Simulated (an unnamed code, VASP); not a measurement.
## Two plane-wave programs on Cu2O (Cuprite)

```xyz
6
Lattice="4.2600 0.0000 0.0000 0.0000 4.2600 0.0000 0.0000 0.0000 4.2600" Properties=species:S:1:pos:R:3 pbc="T T T"
Cu    3.1950    1.0650    3.1950
Cu    3.1950    3.1950    1.0650
Cu    1.0650    3.1950    3.1950
Cu    1.0650    1.0650    1.0650
O     2.1300    2.1300    2.1300
O     0.0000    0.0000    0.0000
```

Alike in both runs: task band structure; functional LDA; k mesh 6 × 6 × 6; occupations fermi-dirac, width 0.05 eV; no spin polarisation.

```csv
,VASP,unnamed code
version,VASP 6.6.1,unnamed code
potentials or method,"VASP PAW LDA potentials, release 64 (Cu, O)",unnamed-code PAW
plane-wave cutoff (eV),520,420
valence electrons in the cell,56,88
```

```tsv
	VASP	unnamed code	unnamed code less VASP
gap on the k mesh at the Fermi level (eV)	0.55	0.54	-0.008
least direct gap on the mesh (eV)	0.55	0.54	-0.008
gap along the band path (eV)	0.55	0.54	-0.008
pressure (GPa)	-7.4	-8.4	-0.97
```

The two sets of potentials don't hold the same shells in valence.

Caveats: the pressure holds a Pulay correction of +0.5 GPa for the finite cutoff (unnamed code); the PAW data sets come from PBE, with cores solved anew for the run's functional, which leaves a small shift of forces and pressure (unnamed code).

Run times:

- unnamed code: 14 s of wall time on 2 threads of an Intel Xeon at 2.5 GHz (Skylake/Cascade Lake), started by `dft run input.yaml --threads 2 --pin off --max-ram 5632MiB --backend cpu --events-out ev --progress --plain --runs-dir out`.

Each run was timed once on a host shared with other jobs, which can slow it. A run may also have computed things that aren't shown. The unnamed code was a development build. These times show the scale of the cost.
